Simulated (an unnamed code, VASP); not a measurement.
# Cross-check of Ta3Sb between VASP and the unnamed code, part 2 of 2

Wanted: the spread between two codes on one cell, functional and k mesh. The structure shown comes from an earlier run, which isn't shown and may have moved the atoms alone.

VASP 6.6.1 and the unnamed code.

So far: Starting point; the unnamed code: elastic constants, PBEsol.

## (3) VASP: elastic constants, PBEsol

Level of this step: PBEsol; plane waves and PAW (Ta_pv, Sb) (VASP).

The same cell, functional, mesh and smearing now go to VASP, with its own data sets.

Lines of VASP's logs that name or quote its potential files are left out.

Input file INCAR:

```
SYSTEM = Ta3Sb
PREC = Accurate
ENCUT = 500
EDIFF = 1E-08
NELM = 120
ISMEAR = 1
SIGMA = 0.25
LREAL = .FALSE.
ALGO = Normal
GGA = PS
NBANDS = 47
LASPH = .TRUE.
LORBIT = 11
LWAVE = .FALSE.
LCHARG = .FALSE.
ISIF = 3
IBRION = 6
NFREE = 2
POTIM = 0.015
NSW = 1
GGA_COMPAT = .FALSE.
KPAR = 2
```

Input file POSCAR:

```
Ta3Sb
1.0
    5.2374406503      0.0000000000      0.0000000000
    0.0000000000      5.2374406503      0.0000000000
    0.0000000000      0.0000000000      5.2374406503
Ta Sb
6 2
Direct
    0.2500000000      0.0000000000      0.5000000000
    0.5000000000      0.7500000000      0.0000000000
    0.7500000000      0.0000000000      0.5000000000
    0.5000000000      0.2500000000      0.0000000000
    0.0000000000      0.5000000000      0.7500000000
    0.0000000000      0.5000000000      0.2500000000
    0.0000000000      0.0000000000      0.0000000000
    0.5000000000      0.5000000000      0.5000000000
```

Input file KPOINTS:

```
Automatic mesh
0
Gamma
4 4 4
0 0 0
```

Potentials, in the order of the species: Ta_pv and Sb (PBE family, release 64).

Launch:

```console
mpirun -np 2 vasp_std
```

Numbers of over 12 decimals in the logs are rounded to 6 here.

What it wrote:

```text
[banner, memory and clock lines left out]
running    2 mpi-ranks, on    1 nodes
 distrk:  each k-point on    1 cores,    2 groups
 distr:  one band on    1 cores,    1 groups

 POSCAR found type information on POSCAR TaSb
 POSCAR found :  2 types and       8 ions
|                                                                             |
|               ----> ADVICE to this user running VASP <----                  |
|                                                                             |
|     You enforced a specific xc type in the INCAR file but a different       |
|     [... a line on the potential file left out ...]
|     I HOPE YOU KNOW WHAT YOU ARE DOING!                                     |
|                                                                             |

 LDA part: xc-table for (Slater+PW92), standard interpolation
 POSCAR, INCAR and KPOINTS ok, starting setup
 FFT: planning ... GRIDC
 FFT: planning ... GRID_SOFT
 FFT: planning ... GRID
 WAVECAR not read
 entering main loop
       N       E                     dE             d eps       ncg     rms          rms(c)
DAV:   1     0.743607583026E+03    0.74361E+03   -0.38780E+04   940   0.155E+03
DAV:   2    -0.482405643598E+02   -0.79185E+03   -0.77340E+03  1027   0.462E+02
DAV:   3    -0.874258584007E+02   -0.39185E+02   -0.37707E+02  1201   0.890E+01
DAV:   4    -0.886043529666E+02   -0.11785E+01   -0.11645E+01  1136   0.145E+01
DAV:   5    -0.886373244905E+02   -0.32972E-01   -0.32899E-01  1204   0.237E+00    0.360E+01
DAV:   6    -0.863646092782E+02    0.22727E+01   -0.26879E+00  1096   0.918E+00    0.179E+01
DAV:   7    -0.856353984575E+02    0.72921E+00   -0.20390E+00  1100   0.760E+00    0.123E+00
DAV:   8    -0.856216425618E+02    0.13756E-01   -0.90810E-02  1161   0.142E+00    0.466E-01
DAV:   9    -0.856210961426E+02    0.54642E-03   -0.40859E-03  1137   0.273E-01    0.203E-01
DAV:  10    -0.856210754411E+02    0.20702E-04   -0.32931E-04  1169   0.970E-02    0.518E-02
DAV:  11    -0.856210754402E+02    0.84856E-09   -0.29086E-05  1128   0.267E-02    0.114E-02
DAV:  12    -0.856210723050E+02    0.31353E-05   -0.34566E-06  1225   0.959E-03    0.296E-03
DAV:  13    -0.856210725667E+02   -0.26174E-06   -0.28266E-07  1144   0.230E-03    0.177E-03
DAV:  14    -0.856210725017E+02    0.64963E-07   -0.19927E-08   832   0.617E-04    0.187E-04
DAV:  15    -0.856210725043E+02   -0.25730E-08   -0.22501E-09   680   0.221E-04
   1 F= -.85621073E+02 E0= -.85632618E+02  d E =0.346368E-01
[... from here on, the cycles between the ionic steps are left out ...]
   2 F= -.85588956E+02 E0= -.85601012E+02  d E =0.361671E-01
  12 F= -.85611711E+02 E0= -.85623216E+02  d E =0.345156E-01
  13 F= -.85611711E+02 E0= -.85623216E+02  d E =0.345156E-01
  14 F= -.85618801E+02 E0= -.85630237E+02  d E =0.343072E-01
  15 F= -.85618801E+02 E0= -.85630237E+02  d E =0.343073E-01
  16 F= -.85620225E+02 E0= -.85631735E+02  d E =0.345296E-01
  17 F= -.85620225E+02 E0= -.85631735E+02  d E =0.345296E-01
  18 F= -.85619743E+02 E0= -.85631282E+02  d E =0.346182E-01
 Finite differences progress:
  Degree of freedom:   9/  9
  Displacement:        1/  2
  Total:              17/ 18
 bond charge predicted
       N       E                     dE             d eps       ncg     rms          rms(c)
DAV:   1    -0.856192905829E+02    0.45214E-03   -0.19302E-01  2701   0.138E+00    0.169E-01
DAV:   2    -0.856197618319E+02   -0.47125E-03   -0.71417E-03  3072   0.290E-01    0.697E-02
DAV:   3    -0.856197437626E+02    0.18069E-04   -0.24470E-04  3168   0.668E-02    0.312E-02
DAV:   4    -0.856197428831E+02    0.87945E-06   -0.21911E-05  3261   0.271E-02    0.113E-02
DAV:   5    -0.856197428188E+02    0.64375E-07   -0.39457E-06  3181   0.124E-02    0.410E-03
DAV:   6    -0.856197427222E+02    0.96524E-07   -0.55276E-07  3181   0.538E-03    0.103E-03
DAV:   7    -0.856197427197E+02    0.25684E-08   -0.66620E-08  3117   0.164E-03
  19 F= -.85619743E+02 E0= -.85631282E+02  d E =0.346182E-01
 Finite differences progress:
  Degree of freedom:   9/  9
  Displacement:        2/  2
  Total:              18/ 18
```

From OUTCAR (step 3):

```text
ion  position               nearest neighbor table
   1  0.250  0.000  0.500-   3 2.62   3 2.62   8 2.93   7 2.93   8 2.93   7 2.93   4 3.21   2 3.21
                             4 3.21   5 3.21   5 3.21   6 3.21   6 3.21   2 3.21
   2  0.500  0.750  0.000-   4 2.62   4 2.62   8 2.93   8 2.93   7 2.93   7 2.93   1 3.21   1 3.21
                             3 3.21   5 3.21   6 3.21   5 3.21   6 3.21   3 3.21
   3  0.750  0.000  0.500-   1 2.62   1 2.62   8 2.93   7 2.93   8 2.93   7 2.93   4 3.21   2 3.21
                             4 3.21   5 3.21   5 3.21   6 3.21   6 3.21   2 3.21
   4  0.500  0.250  0.000-   2 2.62   2 2.62   8 2.93   8 2.93   7 2.93   7 2.93   3 3.21   1 3.21
                             3 3.21   5 3.21   6 3.21   5 3.21   6 3.21   1 3.21
   5  0.000  0.500  0.750-   6 2.62   6 2.62   8 2.93   7 2.93   7 2.93   8 2.93   3 3.21   4 3.21
                             1 3.21   3 3.21   1 3.21   2 3.21   4 3.21   2 3.21
   6  0.000  0.500  0.250-   5 2.62   5 2.62   8 2.93   7 2.93   7 2.93   8 2.93   3 3.21   4 3.21
                             1 3.21   3 3.21   1 3.21   2 3.21   4 3.21   2 3.21
   7  0.000  0.000  0.000-   1 2.93   2 2.93   3 2.93   4 2.93   5 2.93   6 2.93   1 2.93   3 2.93
                             5 2.93   6 2.93   2 2.93   4 2.93
   8  0.500  0.500  0.500-   1 2.93   2 2.93   3 2.93   4 2.93   5 2.93   6 2.93   2 2.93   4 2.93
                             1 2.93   3 2.93   5 2.93   6 2.93

  LATTYP: Found a simple cubic cell.
 ALAT       =     5.2374406503

 Subroutine GETGRP returns: Found 48 space group operations
 (whereof 24 operations were pure point group operations)

The static configuration has the point symmetry T_h .
 The point group associated with its full space group is O_h .

 Found     10 irreducible k-points:

   k-points           NKPTS =     10   k-points in BZ     NKDIM =     10   number of bands    NBANDS=     47

   dimension x,y,z NGX =    40 NGY =   40 NGZ =   40
   dimension x,y,z NGXF=    80 NGYF=   80 NGZF=   80

   ENCUT  =  500.0 eV  36.75 Ry    6.06 a.u.   9.55  9.55  9.55*2*pi/ulx,y,z

   NELECT =      76.0000    total number of electrons

 k-points in reciprocal lattice and weights: Automatic mesh
   0.00000000  0.00000000  0.00000000       0.016
   0.25000000  0.00000000  0.00000000       0.094
   0.50000000  0.00000000  0.00000000       0.047
   0.25000000  0.25000000  0.00000000       0.188
   0.50000000  0.25000000  0.00000000       0.188
   0.50000000  0.50000000  0.00000000       0.047
   0.25000000  0.25000000  0.25000000       0.125
   0.50000000  0.25000000  0.25000000       0.188
   0.50000000  0.50000000  0.25000000       0.094
   0.50000000  0.50000000  0.50000000       0.016

 average (electrostatic) potential at core
       1 -34.1415       2 -34.1418       3 -34.1422       4 -34.1418       5 -34.1419
       6 -34.1419       7 -84.7380       8 -84.7380

 E-fermi :   7.8286

 k-point     1 :       0.0000    0.0000    0.0000
  band No.  band energies     occupation
    ...
     34       6.8084      2.00000
     35       6.8085      2.00000
     36       6.8085      2.00000
     37       7.5752      2.05294
     38       7.5753      2.05288
     39       8.0912     -0.05920
     40      10.6079     -0.00000
     41      10.6089     -0.00000
     42      10.6091     -0.00000
     43      10.6696     -0.00000
    ...

 k-point     2 :       0.2500    0.0000    0.0000
  band No.  band energies     occupation
    ...
     34       6.7036      2.00000
     35       6.7038      2.00000
     36       6.7723      2.00000
     37       7.5217      2.07091
     38       7.5455      2.06793
     39       9.1102     -0.00000
     40       9.2896     -0.00000
     41      10.2503     -0.00000
     42      10.2505     -0.00000
     43      10.7229     -0.00000
    ...

 k-point     3 :       0.5000    0.0000    0.0000
  band No.  band energies     occupation
    ...
     34       6.2625      2.00000
     35       6.5645      2.00000
     36       6.5841      2.00000
     37       6.8010      2.00000
     38       6.8178      2.00000
     39       9.3386     -0.00000
     40       9.3389     -0.00000
     41      10.2297     -0.00000
     42      10.2299     -0.00000
     43      10.4948     -0.00000
    ...

   1 f  =    6.772701 THz    42.554137 2PiTHz  225.912999 cm-1    28.009629 meV
             X         Y         Z           dx          dy          dz
      1.309360  0.000000  2.618720     0.319826    0.000000    0.000000
      2.618720  3.928080  0.000000    -0.000000   -0.256360    0.000000
      3.928080  0.000000  2.618720    -0.319826    0.000000    0.000000
      2.618720  1.309360  0.000000    -0.000000    0.256360    0.000000
      0.000000  2.618720  3.928080     0.000000   -0.000000    0.576186
      0.000000  2.618720  1.309360     0.000000   -0.000000   -0.576186
      0.000000  0.000000  0.000000     0.000000    0.000000    0.000000
      2.618720  2.618720  2.618720    -0.000000   -0.000000    0.000000

   2 f  =    6.772701 THz    42.554137 2PiTHz  225.912999 cm-1    28.009629 meV
             X         Y         Z           dx          dy          dz
      1.309360  0.000000  2.618720     0.480671   -0.000000   -0.000000
      2.618720  3.928080  0.000000     0.000000    0.517313    0.000000
      3.928080  0.000000  2.618720    -0.480671   -0.000000    0.000000
      2.618720  1.309360  0.000000     0.000000   -0.517313   -0.000000
      0.000000  2.618720  3.928080    -0.000000    0.000000   -0.036642
      0.000000  2.618720  1.309360     0.000000    0.000000    0.036642
      0.000000  0.000000  0.000000     0.000000   -0.000000   -0.000000
      2.618720  2.618720  2.618720     0.000000    0.000000    0.000000

   3 f  =    6.766317 THz    42.514022 2PiTHz  225.700033 cm-1    27.983225 meV
             X         Y         Z           dx          dy          dz
      1.309360  0.000000  2.618720     0.408248    0.000000   -0.000000
      2.618720  3.928080  0.000000    -0.000000   -0.408248   -0.000000
      3.928080  0.000000  2.618720    -0.408248   -0.000000   -0.000000
      2.618720  1.309360  0.000000    -0.000000    0.408248    0.000000
      0.000000  2.618720  3.928080     0.000000   -0.000000   -0.408248
      0.000000  2.618720  1.309360    -0.000000   -0.000000    0.408248
      0.000000  0.000000  0.000000     0.000000   -0.000000    0.000000
      2.618720  2.618720  2.618720    -0.000000   -0.000000   -0.000000

   4 f  =    5.754277 THz    36.155186 2PiTHz  191.942005 cm-1    23.797765 meV
             X         Y         Z           dx          dy          dz
      1.309360  0.000000  2.618720    -0.000000   -0.003063    0.267755
      2.618720  3.928080  0.000000     0.020024   -0.000000   -0.267755
      3.928080  0.000000  2.618720    -0.000000   -0.003063    0.267755
      2.618720  1.309360  0.000000     0.020024    0.000000   -0.267755
      0.000000  2.618720  3.928080    -0.020024    0.003063    0.000000
      0.000000  2.618720  1.309360    -0.020024    0.003063    0.000000
      0.000000  0.000000  0.000000    -0.044481   -0.006803   -0.594785
      2.618720  2.618720  2.618720     0.044481    0.006803    0.594785

   5 f  =    5.754277 THz    36.155186 2PiTHz  191.942005 cm-1    23.797765 meV
             X         Y         Z           dx          dy          dz
      1.309360  0.000000  2.618720     0.000000    0.153726   -0.014670
      2.618720  3.928080  0.000000     0.219673   -0.000000    0.014670
      3.928080  0.000000  2.618720    -0.000000    0.153726   -0.014670
      2.618720  1.309360  0.000000     0.219673    0.000000    0.014670
      0.000000  2.618720  3.928080    -0.219673   -0.153726    0.000000
      0.000000  2.618720  1.309360    -0.219673   -0.153726   -0.000000
      0.000000  0.000000  0.000000    -0.487977    0.341482    0.032588
      2.618720  2.618720  2.618720     0.487977   -0.341482   -0.032588

   6 f  =    5.754277 THz    36.155186 2PiTHz  191.942005 cm-1    23.797765 meV
             X         Y         Z           dx          dy          dz
      1.309360  0.000000  2.618720    -0.000000    0.220141    0.013969
      2.618720  3.928080  0.000000    -0.153120    0.000000   -0.013969
      3.928080  0.000000  2.618720     0.000000    0.220141    0.013969
      2.618720  1.309360  0.000000    -0.153120   -0.000000   -0.013969
      0.000000  2.618720  3.928080     0.153120   -0.220141   -0.000000
      0.000000  2.618720  1.309360     0.153120   -0.220141    0.000000
      0.000000  0.000000  0.000000     0.340138    0.489017   -0.031031
      2.618720  2.618720  2.618720    -0.340138   -0.489017    0.031031

   7 f  =    5.254641 THz    33.015886 2PiTHz  175.275973 cm-1    21.731441 meV
             X         Y         Z           dx          dy          dz
      1.309360  0.000000  2.618720    -0.011616    0.221829   -0.000347
      2.618720  3.928080  0.000000    -0.088574    0.029092   -0.000347
      3.928080  0.000000  2.618720    -0.011616    0.221829   -0.000347
      2.618720  1.309360  0.000000    -0.088574    0.029092   -0.000347
      0.000000  2.618720  3.928080    -0.088574    0.221829   -0.000046
      0.000000  2.618720  1.309360    -0.088574    0.221829   -0.000046
      0.000000  0.000000  0.000000     0.230064   -0.576178    0.000901
      2.618720  2.618720  2.618720     0.230064   -0.576178    0.000901

   8 f  =    5.254641 THz    33.015886 2PiTHz  175.275973 cm-1    21.731441 meV
             X         Y         Z           dx          dy          dz
      1.309360  0.000000  2.618720     0.004749    0.014089   -0.235678
      2.618720  3.928080  0.000000     0.036208    0.001848   -0.235678
      3.928080  0.000000  2.618720     0.004749    0.014089   -0.235678
      2.618720  1.309360  0.000000     0.036208    0.001848   -0.235678
      0.000000  2.618720  3.928080     0.036208    0.014089   -0.030909
      0.000000  2.618720  1.309360     0.036208    0.014089   -0.030909
      0.000000  0.000000  0.000000    -0.094048   -0.036595    0.612150
      2.618720  2.618720  2.618720    -0.094048   -0.036595    0.612150

   9 f  =    5.254641 THz    33.015886 2PiTHz  175.275973 cm-1    21.731441 meV
             X         Y         Z           dx          dy          dz
      1.309360  0.000000  2.618720    -0.028702   -0.087447   -0.038851
      2.618720  3.928080  0.000000    -0.218854   -0.011469   -0.038851
      3.928080  0.000000  2.618720    -0.028702   -0.087447   -0.038851
      2.618720  1.309360  0.000000    -0.218854   -0.011469   -0.038851
      0.000000  2.618720  3.928080    -0.218854   -0.087447   -0.005095
      0.000000  2.618720  1.309360    -0.218854   -0.087447   -0.005095
      0.000000  0.000000  0.000000     0.568452    0.227136    0.100913
      2.618720  2.618720  2.618720     0.568452    0.227136    0.100913

  10 f  =    3.452038 THz    21.689792 2PiTHz  115.147578 cm-1    14.276474 meV
             X         Y         Z           dx          dy          dz
      1.309360  0.000000  2.618720     0.557691   -0.089076   -0.013702
      2.618720  3.928080  0.000000    -0.220705    0.225082   -0.013702
      3.928080  0.000000  2.618720     0.557691   -0.089076   -0.013702
      2.618720  1.309360  0.000000    -0.220705    0.225082   -0.013702
      0.000000  2.618720  3.928080    -0.220705   -0.089076    0.034622
      0.000000  2.618720  1.309360    -0.220705   -0.089076    0.034622
      0.000000  0.000000  0.000000    -0.141784   -0.057224   -0.008802
      2.618720  2.618720  2.618720    -0.141784   -0.057224   -0.008802

  11 f  =    3.452038 THz    21.689792 2PiTHz  115.147578 cm-1    14.276474 meV
             X         Y         Z           dx          dy          dz
      1.309360  0.000000  2.618720     0.227525    0.216409    0.043501
      2.618720  3.928080  0.000000    -0.090043   -0.546836    0.043501
      3.928080  0.000000  2.618720     0.227525    0.216409    0.043501
      2.618720  1.309360  0.000000    -0.090043   -0.546836    0.043501
    [... 145 further lines ...]
      0.000000  0.000000  0.000000    -0.154275    0.260426   -0.003332
      2.618720  2.618720  2.618720    -0.154275    0.260426   -0.003332

 ELASTIC MODULI CONTR FROM IONIC RELAXATION (kBar)
 Direction    XX          YY          ZZ          XY          YZ          ZX
 --------------------------------------------------------------------------------
 XX         -41.7936     20.8968     20.8968      0.0000      0.0000      0.0000
 YY          20.8968    -41.7936     20.8968      0.0000      0.0000     -0.0000
 ZZ          20.8968     20.8968    -41.7936     -0.0000     -0.0000     -0.0000
 XY           0.0000      0.0000     -0.0000   -343.4163      0.0000     -0.0000
 YZ           0.0000      0.0000     -0.0000      0.0000   -343.4163      0.0000
 ZX           0.0000     -0.0000     -0.0000     -0.0000      0.0000   -343.4163
 --------------------------------------------------------------------------------

 TOTAL ELASTIC MODULI (kBar)
 Direction    XX          YY          ZZ          XY          YZ          ZX
 --------------------------------------------------------------------------------
 XX        3840.7015   1141.6816   1141.6816      0.0000      0.0000      0.0000
 YY        1141.6816   3840.7015   1141.6816      0.0000      0.0000     -0.0000
 ZZ        1141.6816   1141.6816   3840.7015     -0.0000     -0.0000     -0.0000
 XY           0.0000      0.0000     -0.0000    583.6282      0.0000     -0.0000
 YZ           0.0000      0.0000     -0.0000      0.0000    583.6282      0.0000
 ZX           0.0000     -0.0000     -0.0000     -0.0000      0.0000    583.6282
 --------------------------------------------------------------------------------

 total charge
# of ion       s       p       d       tot
------------------------------------------
    1        0.328   6.164   2.475   8.966
    2        0.328   6.164   2.475   8.966
    3        0.328   6.164   2.475   8.966
    4        0.328   6.164   2.475   8.966
    5        0.328   6.164   2.475   8.966
    6        0.328   6.164   2.475   8.966
    7        1.045   1.375   0.128   2.548
    8        1.045   1.375   0.128   2.548
--------------------------------------------------
tot          4.056  39.732  15.102  58.891

[... 2 further parts left out ...]
```

CONTCAR:

```
Ta3Sb
   1.00000000000000
     5.2374406502999999    0.0000000000000000    0.0000000000000000
     0.0000000000000000    5.2374406502999999    0.0000000000000000
     0.0000000000000000    0.0000000000000000    5.2374406502999999
  Ta              Sb
     6     2
Direct
     0.2500000000000000    0.0000000000000000    0.5000000000000000
     0.5000000000000000    0.7500000000000000    0.0000000000000000
     0.7500000000000000    0.0000000000000000    0.5000000000000000
     0.5000000000000000    0.2500000000000000    0.0000000000000000
     0.0000000000000000    0.5000000000000000    0.7500000000000000
     0.0000000000000000    0.5000000000000000    0.2500000000000000
    -0.0028639942677233    0.0000000000000000    0.0000000000000000
     0.5000000000000000    0.5000000000000000    0.5000000000000000
```

The last energy, forces, stress and levels in OUTCAR belong to the last displaced cell, not to the cell of POSCAR.

Levels, forces or a CONTCAR printed for this step are those of its last displaced cell, not of the structure at rest.

## (4) Side by side

Known differences besides the potentials themselves: the data sets hold 108 valence electrons in the unnamed code (on its default PAW (the set named soft_2) files) and 76 in VASP; the cutoff is 420 eV in the unnamed code and 500 eV in VASP; the unnamed code makes its cores anew for this functional, VASP keeps those of its PBE data sets; VASP takes each elastic constant from one size of strain, the unnamed code from those that its log lists. Total energies have different zeros and are not compared.

The two programs side by side:

| quantity | unnamed code | VASP | difference |
| --- | --- | --- | --- |
| C11 (GPa) | 380.1 | 384.1 | -1.03 % |
| C22 (GPa) | 380.1 | 384.1 | -1.03 % |
| C33 (GPa) | 380.1 | 384.1 | -1.03 % |
| C12 (GPa) | 112.1 | 114.2 | -1.78 % |
| C13 (GPa) | 112.1 | 114.2 | -1.78 % |
| C23 (GPa) | 112.1 | 114.2 | -1.78 % |
| C44 (GPa) | 59.6 | 58.4 | +2.05 % |
| C55 (GPa) | 59.6 | 58.4 | +2.05 % |
| C66 (GPa) | 59.6 | 58.4 | +2.05 % |

## (5) Results

- difference in C44 (elastic constants, PBEsol): 2.1 %

What this shows: The difference in C44 is 2.1 % (elastic constants, PBEsol), within the 5 % picked in this series as the mark of a large difference. The data sets hold unlike numbers of valence electrons (108 in the unnamed code and 76 in VASP), so part of the differences may come from the potentials. Such differences can come from data sets, numerical settings and the points named under the comparisons, not from the functional's error against experiment.

[Lines on the potential files, build, host, timing and source positions are cut from VASP's logs without a mark.]

[Logs are printed without paths, hosts, clocks, repeated set-up lines and the standing remarks that a program may print on its own settings, such as how far it seeks lower states.]

[Hosts, paths, dates, database ids (printed as entryN), source tags and the programs' standing remarks are cut or masked in the printed files.]

[VASP runs that did not converge can be left out without a line of their own.]
